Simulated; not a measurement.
Crystal: BaAlSiH.

```
Ba Si Al H
1.0
     4.33423    0.00000    0.00000
    -2.16711    3.75355    0.00000
     0.00000    0.00000    5.26255
Ba Si Al H
1 1 1 1
Direct
  0.00000 0.00000 0.00044
  0.33333 0.66667 0.54231
  0.66667 0.33333 0.46525
  0.66667 0.33333 0.13491
```

The cell comes from a database or a generator and needn't be the stable form of this composition.

```yaml
Program: an electronic-structure code
Task: relaxation of cell and atoms
Functional: PBEsol
Potentials_or_basis: built-in PAW
Cutoff: "420 eV (not typed: the program's choice for these potentials)"
k_mesh: 7 × 7 × 5
Occupations: fermi-dirac, width 0.05 eV
Spin: no spin polarisation
```

At the start: volume 21.40 Å³/atom.

**Question.** Where does the relaxation end?

**Answer.** It ends after 8 steps and the volume is 20.30 Å³/atom (-5.2 %); space group P3m1 (No. 156, to 0.05 Å).

Step by step:
```
step  energy change (eV)  largest force (eV/Å)  volume (Å³)
   1              0.0000                0.1163        85.62
   2             -0.0076                0.3529        79.05
   3             -0.0121                0.4279        80.62
   4             -0.0357                0.0946        81.46
   5             -0.0377                0.0488        81.26
   6             -0.0378                0.0247        81.20
   7             -0.0379                0.0086        81.20
   8             -0.0370                0.0088        81.20
```

Final structure:
```
CELL_PARAMETERS angstrom
4.30012 0.00000 0.00000
-2.15006 3.72401 0.00000
0.00000 0.00000 5.07054
ATOMIC_POSITIONS crystal
Ba 0.00000 0.00000 0.00481
Si 0.33333 0.66667 0.54424
Al 0.66667 0.33333 0.46899
H 0.66667 0.33333 0.12486
```

Caveat: the plane-wave basis is chosen anew once the cell has moved, so the energies of steps on either side of that aren't comparable; the PAW data sets come from PBE, with cores solved anew for the run's functional, which leaves a small shift of forces and pressure.

Time and hardware: the PBEsol cell relaxation behind this (4 atoms in its input) took 23 s of wall time on 2 threads of Intel Xeon Platinum 8259CL (Skylake/Cascade Lake), with a peak memory of 0.48 GiB. Command: `dft run input.yaml --threads 2 --pin off --max-ram 5632MiB --backend cpu --events-out ev --progress --plain --runs-dir out`. The host was shared with other jobs. The program was a development build.
